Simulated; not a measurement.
Write the native input for the program that does the following.

```
Task                : relaxation of cell and atoms
Functional          : PBE
Potentials or basis : built-in PAW
Cutoff              : 420 eV (not typed: the program's choice for these potentials)
k mesh              : 6 × 6 × 6
Occupations         : fermi-dirac, width 0.05 eV
Spin                : no spin polarisation
```

The system is GeSe2.

```
Se Ge
1.0
    -2.96832    2.96832    4.78565
     2.96832   -2.96832    4.78565
     2.96832    2.96832   -4.78565
Se Ge
4 2
Cartesian
  1.4842 1.4127 -1.1964
  1.4127 4.4525 1.1964
  1.5557 -1.4842 5.9821
  1.4842 1.5557 3.5892
  0.0000 0.0000 0.0000
  0.0000 2.9683 2.3928
```

The cell comes from a database or a generator and needn't be the stable form of this composition.

The input as run:

input.yaml

```yaml
crystal:
  lattice:
    - [-2.9683150457, 2.9683150457, 4.7856540259]
    - [2.9683150457, -2.9683150457, 4.7856540259]
    - [2.9683150457, 2.9683150457, -4.7856540259]
  atoms:
    - { symbol: Se, position: [0.11295678, 0.125, 0.48795678] }
    - { symbol: Se, position: [0.875, 0.36295678, 0.98795678] }
    - { symbol: Se, position: [0.375, 0.88704322, 0.01204322] }
    - { symbol: Se, position: [0.63704322, 0.625, 0.51204322] }
    - { symbol: Ge, position: [0.0, 0.0, 0.0] }
    - { symbol: Ge, position: [0.75, 0.25, 0.5] }
hamiltonian:
  xc: pbe
  pseudopotentials: { kind: paw }
kpoints:
  mp_grid: { grid: [6, 6, 6] }
scf:
  occupations: { method: fermi_dirac, width: 0.05 }
output:
  forces: true
  stress: true
  eigenvalues: true
relax:
  f_tol: 0.01
  max_steps: 40
  cell: { stress_tol: 0.05 }
```

Potentials or basis: built-in PAW.

The run is started by

```bash
$ dft run input.yaml --threads 2 --pin off --max-ram 5632MiB --backend cpu --events-out ev --progress --plain --runs-dir out
```

It gave:

| Property | Result |
| --- | --- |
| Relaxed volume | 29.52 Å³/atom |
| Relaxed cell | a = 6.465 Å, b = 6.465 Å, c = 6.465 Å, α = 124.28°, β = 124.28°, γ = 82.74° |
| Space group after relaxing (to 0.05 Å) | I-42d (No. 122) |
| Energy gained by relaxing | 7.2 meV/atom |
| Ionic steps | 4 |
| Pressure after relaxing | 0.0 GPa |
| Largest force after relaxing | 0.004 eV/Å |
| Band gap on the k mesh | 1.63 eV, indirect (least direct gap 1.67 eV) |

Caveat: the plane-wave basis is chosen anew once the cell has moved, so the energies of steps on either side of that aren't comparable.

Run time: 62 s on 2 threads of Intel(R) Xeon(R) Processor @ 2.70GHz, on a shared host, peak memory 0.62 GiB.
